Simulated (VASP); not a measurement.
The system is InAg3.

```
In Ag
1.0
     4.14400    0.00000    0.00000
     0.00000    4.14400    0.00000
     0.00000    0.00000    4.14400
In Ag
1 3
Direct
  0.00000 0.00000 0.00000
  0.50000 0.50000 0.00000
  0.50000 0.00000 0.50000
  0.00000 0.50000 0.50000
```

```yaml
Program: VASP 6.6.1
Task: single point
Functional: PBEsol
Potentials_or_basis: VASP PAW PBE potentials, release 64 (In_d, Ag)
Cutoff: 520 eV
k_mesh: 7 × 7 × 7
Occupations: fermi-dirac, width 0.05 eV
Spin: no spin polarisation
```

On this cell: pressure -0.5 GPa; largest force zero by symmetry; band gap on the k mesh none (metal or under the smearing width).

The same run follows on a disturbed copy (atoms moved at random, drawn with an rms of 0.05 Å):

```xyz
4
Lattice="4.1440 0.0000 0.0000 0.0000 4.1440 0.0000 0.0000 0.0000 4.1440" Properties=species:S:1:pos:R:3 pbc="T T T"
In   -0.0329    0.0124    0.0060
Ag    2.0175    2.0176    0.0381
Ag    2.0648    0.0129    2.1049
Ag   -0.0315    2.0800    2.0861
```

Problem. What does the disturbed cell give?

Solution. The energy (extrapolated to zero smearing) moves by +3.3 meV/atom; pressure -0.4 GPa; largest force 0.307 eV/Å; band gap on the k mesh none (metal or under the smearing width).

Forces in eV/Å, atoms in the order of the input:
```
In   0.009 -0.185  0.081
Ag   0.082  0.290 -0.056
Ag  -0.094 -0.163 -0.047
Ag   0.003  0.058  0.023
```

Caveats: the PAW data sets were made with another functional, which shifts forces and pressure a little.

Timing: of two timed runs behind this (PBEsol single point; inputs of 4 atoms), the shorter took 30 s of wall time and the longer 3.7 min, on one MPI rank of Intel Xeon Platinum 8488C (Sapphire Rapids). Launch command: `mpirun -np 1 vasp_std > vasp.out`. The hosts were shared with other jobs, which can slow a run.
